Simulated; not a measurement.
Crystal: InAs.

```
In As
1.0
     4.31140    0.00000    0.00000
    -2.15570    3.73378    0.00000
     0.00000    0.00000    7.08879
In As
2 2
Direct
  0.33333 0.66667 0.00059
  0.66667 0.33333 0.50059
  0.33333 0.66667 0.37491
  0.66667 0.33333 0.87491
```

Measurements of this composition are mostly on another form, of space group No. 216.

* Program: an electronic-structure code
* Task: relaxation of cell and atoms
* Functional: HISS
* Potentials or basis: built-in PAW
* Cutoff: 420 eV (not typed: the program's choice for these potentials)
* k mesh: 4 × 4 × 2
* Occupations: fermi-dirac, width 0.05 eV
* Spin: no spin polarisation

At the start: volume 28.53 Å³/atom.

Problem. Where does the relaxation end?

Solution. It ends after 5 steps and the volume is 27.89 Å³/atom (-2.2 %); space group P6_3mc (No. 186, to 0.05 Å).

Step by step:
```tsv
step	energy change (eV)	largest force (eV/Å)	volume (Å³)
1	0.0000	0.0112	114.11
2	-0.0073	0.0004	109.78
3	-0.0134	0.0036	111.62
4	-0.0134	0.0037	111.55
5	-0.0124	0.0037	111.55
```

Final structure:
```xyz
4
Lattice="4.2887 0.0000 0.0000 -2.1444 3.7141 0.0000 0.0000 0.0000 7.0030" Properties=species:S:1:pos:R:3 pbc="T T T"
In    0.0000    2.4761    0.0015
In    2.1444    1.2380    3.5030
As    0.0000    2.4761    2.6281
As    2.1444    1.2380    6.1296
```

Caveat: the k mesh is coarse (spacing up to 0.44 Å⁻¹), so the values aren't converged, least of all with exact exchange; the plane-wave basis is chosen anew once the cell has moved, so the energies of steps on either side of that aren't comparable; the PAW data sets come from PBE, with cores solved anew for the run's functional, which leaves a small shift of forces and pressure.

Timing: the HISS cell relaxation behind this (4 atoms in its input) took 2.2 min of wall time on 2 threads of Arm Neoverse V2, with a peak memory of 1.4 GiB. Command: `dft run input.yaml --threads 2 --pin off --max-ram 5632MiB --backend cpu --events-out ev --progress --plain --runs-dir out`. The host was shared with other jobs. The program was a development build.
